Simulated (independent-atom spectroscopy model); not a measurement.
GdInRh: microprobe k-ratios

Material: GdInRh, density 9.748 g/cm³ (from a cell in the Crystallography Open Database). k-ratios are calculated against notional pure-element standards by Monte Carlo with 8000 tracks; absorption is included, secondary fluorescence is not, and H to Be give no line.

Beam 20 keV at normal incidence, take-off angle 40°.

| line | mass share (%) | k-ratio | k / mass fraction | escaping fraction | mean depth (nm) |
| --- | --- | --- | --- | --- | --- |
| Gd Lα | 41.9 | 0.383 | 0.91 | 0.88 | 240 |
| In Lα | 30.6 | 0.255 | 0.83 | 0.68 | 270 |
| Rh Lα | 27.4 | 0.238 | 0.87 | 0.66 | 280 |

Run: 0.93 s of CPU time on 1 thread of Intel(R) Xeon(R) Processor @ 2.60GHz (shared host), peak memory 0.87 GiB. The time includes the standards where they had not yet been cached.
